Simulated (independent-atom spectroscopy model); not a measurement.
Calculated for a thin film: kinematic factor at the mean atomic weight, Rutherford cross section in the laboratory frame with L'Ecuyer screening, area = atoms × cross section. Energy loss, isotope splitting and nuclear resonances are left out, resolution is ideal, and atoms about as light as the ion give no peak. Conditions: 1 MeV ⁴He ions, scattering angle 120°.

Problem. Which composition gives this spectrum?

| energy (keV) | relative intensity |
| --- | --- |
| 464 | 3.9 |
| 877 | 25.7 |
| 916 | 100.0 |

In this model the signal per atom, relative to the largest, is 0.0194 for the peak at 464, 0.514 for the peak at 877, 1.00 for the peak at 916.

A. Ba₄ZrO₆
B. Ba₂ZrO₄
C. Ba₆ZrO₈
D. Ba₃Zr₂O₇

Solution. B. Assignments: 464 O, 877 Zr, 916 Ba. Intensity over signal per atom gives O 3.9/0.0194 ≈ 200, Zr 25.7/0.514 ≈ 50, Ba 100.0/1.00 ≈ 100, in the ratio 4 : 1 : 2.
